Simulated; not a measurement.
The system is PbO (Litharge).

```
CELL_PARAMETERS angstrom
3.99000 0.00000 0.00000
0.00000 3.99000 0.00000
0.00000 0.00000 5.01000
ATOMIC_POSITIONS crystal
Pb 0.50000 0.00000 0.76000
Pb 0.00000 0.50000 0.24000
O 0.50000 0.50000 0.00000
O 0.00000 0.00000 0.00000
```

Program: an electronic-structure code. Alike in all runs: task single point; level HSE06 form with a typed share of exact exchange; potentials or basis built-in PAW; no spin polarisation; cell as given; k mesh 4 × 4 × 3; cutoff (eV) 420; smearing fermi-dirac 0.05 eV.

Question: Order these runs on this cell by their band gap on the k mesh, lowest first.
A. share of exact exchange 0.05
B. share of exact exchange 0.15
C. share of exact exchange 0.4
D. share of exact exchange 0.5
E. share of exact exchange 0.25

Answer: A (1.28 eV), B (1.54 eV), E (1.82 eV), C (2.26 eV), D (2.56 eV).

Caveats: odd divisions of the mesh miss points on the zone boundary, where band edges often lie, so the gap on the mesh can be too wide; spin-orbit coupling is left out, which as a rule narrows the gap of such compounds by several tenths of an eV; forces of over 1 eV/Å show positions far from the minimum, so gaps and moduli don't describe the material at rest (some runs).

A k mesh can miss the band edges.

Cost: 5 timed runs behind this (inputs of 4 atoms) took 9 to 18 s of wall time each (median 17 s), on 2 threads of AMD EPYC 9R45 (Zen 5) or Intel Xeon 6975P-C (Granite Rapids). Launch command: `dft run input.yaml --threads 2 --pin off --max-ram 5632MiB --backend cpu --events-out ev --progress --plain --runs-dir out`. The hosts were shared, and the program was a development build.
